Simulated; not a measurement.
**GaN: from supercell energies to defect levels (Te on the N site)**

Theory: DFT PBE, scalar-relativistic, plane waves, PAW. Run with 420 eV cutoff, 2×2×2 k-mesh, shifted by half a step, Gaussian smearing of 0.01 eV, collinear spin in charge 0 alone.

Host crystal, relaxed:

```
Ga N
1.0
     3.21837    0.00000    0.00000
    -1.60919    2.78719    0.00000
     0.00000    0.00000    5.24317
Ga N
2 2
Direct
  0.66667 0.33333 0.49913
  0.33333 0.66667 0.99913
  0.66667 0.33333 0.87587
  0.33333 0.66667 0.37587
```

The Te on the N site was set at (0.667, 0.333, 0.876) of the host cell, in a supercell of 36 sites (423 Å³), relaxed at fixed cell in each charge q, from a start with the atoms near it displaced at random. In charges +1, 0 some atom moved by up to 0.6 Å, so the relaxed defect can differ in kind from the start: near the site, 3 Ga at 1.97 Å, 1 Ga at 1.98 Å became 3 Ga at 2.42 Å, 1 Ga at 2.46 Å (charge +1); 3 Ga at 2.44 Å, 1 Ga at 2.46 Å (charge 0). The host's Kohn–Sham gap is 1.71 eV and its static dielectric constant 10.9 (mean). For each charge: the supercell's free energy over the neutral one with q electrons exchanged at the valence band top, F(q) − F(0) + qE_v; the image-charge term; and the term that aligns the potential far from the defect with the host's.

Spin-orbit coupling is left out, which matters for the bands and energies of heavy elements.

| q | F(q) − F(0) + qE_v (eV) | image charge (eV) | alignment (eV) |
| --- | --- | --- | --- |
| +1 | -3.833 | 0.251 | 0.672 |
| 0 | 0.000 | 0.000 | 0.000 |

Q: Add the terms and find the levels between neighbouring charges, ε(q/q′) = [A(q′) − A(q)]/(q − q′), with and without the two corrections.

A: A(q): -2.909 eV for +1, 0.000 eV for 0.
| level | corrected (eV over E_v) | uncorrected (eV) |
| --- | --- | --- |
| (+1/0) | 2.91 | 3.83 |

As a check, a point charge in a simple cubic cell of this volume has q²αe²/(2εL) = 0.250 q² eV (e² = 14.40 eV Å, α = 2.837, L = 7.51 Å); the shape of the real cell and the anisotropy of ε can change it somewhat. The term grows as q², so it pushes donor levels down and acceptor levels up.

Q: Which of these charges is lowest with the Fermi level at the valence band top, at mid-gap and at the conduction band bottom?

A: The line A(q) + qE_F that lies lowest gives the charge: +1 at E_F = 0.00 eV, +1 at E_F = 0.86 eV, +1 at E_F = 1.71 eV. (+1/0) falls outside this Kohn–Sham gap, so the change of charge isn't reached within it; the real gap is usually wider and may hold a localised level, while a level that comes from a carrier in the host's bands only marks the band edge and moves with it. In charge 0 the cell has partly filled levels, from a carrier spread over the host's bands, a defect level that the small cell broadens into a band, or a degenerate defect level, so the levels beside it are doubtful. In charge 0 the extra carrier may sit in the host's bands, sampled away from their edge; a term of -1.20 eV would put the level beside it at that edge (it also undoes corrections that don't apply to a spread carrier) and isn't included above. Charges beyond those computed could lie lower near the band edges.

Q: The neutral defect forms at 6.56 eV with atoms taken from and returned to the elements. What are the formation energies at those three Fermi levels, and what share of sites would hold the defect at 1200 K with E_F at mid-gap, if the host still stood at that temperature?

A: E_f = E_f(0) + A(q) + qE_F = 3.65, 4.51, 5.36 eV. In the dilute limit the share is exp(−E_f/k_BT) = exp(−4.508/0.1034) = 1.2×10⁻¹⁹, leaving out degeneracy and vibrational entropy. Both elements stand at their elemental potentials, a limit that the host or competing compounds often put out of reach. The small cell and the narrow Kohn–Sham gap leave errors of tenths of an eV or more, which change the share by orders of magnitude.

Cost: 3 runs of about 50 core-minutes in all, on AMD EPYC (Zen 3) (shared hosts).